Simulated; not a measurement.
Al3Ga under changes of volume

One of the cells (16.034 Å³/atom); the others are scaled copies at fixed shape and fractional positions:

```xyz
4
Lattice="4.0028 0.0000 0.0000 0.0000 4.0028 0.0000 0.0000 0.0000 4.0028" Properties=species:S:1:pos:R:3 pbc="T T T"
Ga    0.0000    0.0000    0.0000
Al    2.0014    0.0000    2.0014
Al    0.0000    2.0014    2.0014
Al    2.0014    2.0014    0.0000
```

The cell comes from a database or a generator and needn't be the stable form of this composition.

```yaml
Program: an electronic-structure code
Functional: PBE
Potentials_or_basis: built-in PAW
Cutoff: "420 eV (not typed: the program's choice for these potentials)"
k_mesh: 7 × 7 × 7
Occupations: fermi-dirac, width 0.05 eV
Spin: no spin polarisation
```

```csv
volume (Å³/atom),energy over the lowest point (meV/atom),pressure (GPa)
15.072,52.52,10.3
15.392,34.34,8.0
15.713,?,?
16.034,10.69,4.1
16.354,4.21,2.5
16.675,0.74,1.0
16.996,0.00,-0.3
```

**Question.** What does the run at 15.713 Å³/atom give?

**Answer.** Energy over the lowest point 20.58 meV/atom; pressure 5.9 GPa.

Worked out: A Birch-Murnaghan fit of order 3 (a polynomial in V^(-2/3)) to the other rows has its minimum at 16.94 Å³/atom with B0 = V·E''(V) = 63 GPa and B' = 5.7. It gives 20.56 meV/atom at 15.713 Å³/atom, against the run's 20.58, and -dE/dV = 5.9 GPa, against 5.9.

Energies are extrapolated to zero smearing.

Cost: 7 timed runs behind this (PBE single point; inputs of 4 atoms) took 0.8 to 1.1 s of wall time each (median 0.82 s), on 2 threads of AMD EPYC 7B13 (Zen 3). Launch command: `dft run input.yaml --threads 2 --pin off --max-ram 5120MiB --backend cpu --events-out ev --progress --plain --runs-dir out`. The hosts were shared, so the times are rough. The program was a development build.
